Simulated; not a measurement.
# MgBr2: the effect of functional

Crystal: MgBr2.

```
Br Mg
1.0
     3.86014    0.00000    0.00000
    -1.93007    3.34298    0.00000
     0.00000    0.00000    6.34238
Br Mg
2 1
Direct
  0.66667 0.33333 0.75000
  0.33333 0.66667 0.25000
  0.00000 0.00000 0.00000
```

The cell isn't the ideal one: volume scaled by 1.04.

Alike in all runs:

| Item | Value |
| --- | --- |
| Program | unnamed code |
| Task | single point |
| Potentials or basis | all-electron LAPW, scalar-relativistic |
| Cutoff | 168 eV (chosen from the basis error) |
| Basis error allowed | 0.002 eV/atom |
| k mesh | 8 × 8 × 5 |
| Occupations | fermi-dirac, width 0.05 eV |
| Spin | no spin polarisation |

| functional | gap on the mesh (eV) | pressure (GPa) | largest force (eV/Å) |
| --- | --- | --- | --- |
| LDA | 3.78 | -3.8 | 0.66 |
| PBEsol | 3.96 | -2.3 | 0.57 |
| r2SCAN | ? | ? | ? |

Question: What does the run with functional r2SCAN give?

Answer: gap on the mesh 4.93 eV; pressure -1.8 GPa; largest force 0.61 eV/Å.

Caveats: an odd mesh through Γ misses points on the zone boundary, where band edges often lie; the cell's inner coordinates are idealised or old, which leaves forces on the atoms; this functional lacks dispersion, which binds the layers, so the pressure and a relaxed spacing across them are unreliable (some runs).

Wall times with 3 atoms in the input: LDA single point, 7.1 s; PBEsol single point, 7.5 s; r2SCAN single point, 8.6 s. They ran on 2 threads of Arm Neoverse V1. Launch command: `dft run input.yaml --threads 2 --pin off --max-ram 6144MiB --backend cpu --events-out ev --progress --plain --runs-dir out`. Each time covers all that its run computed. The hosts were shared with other jobs. The program was a development build.
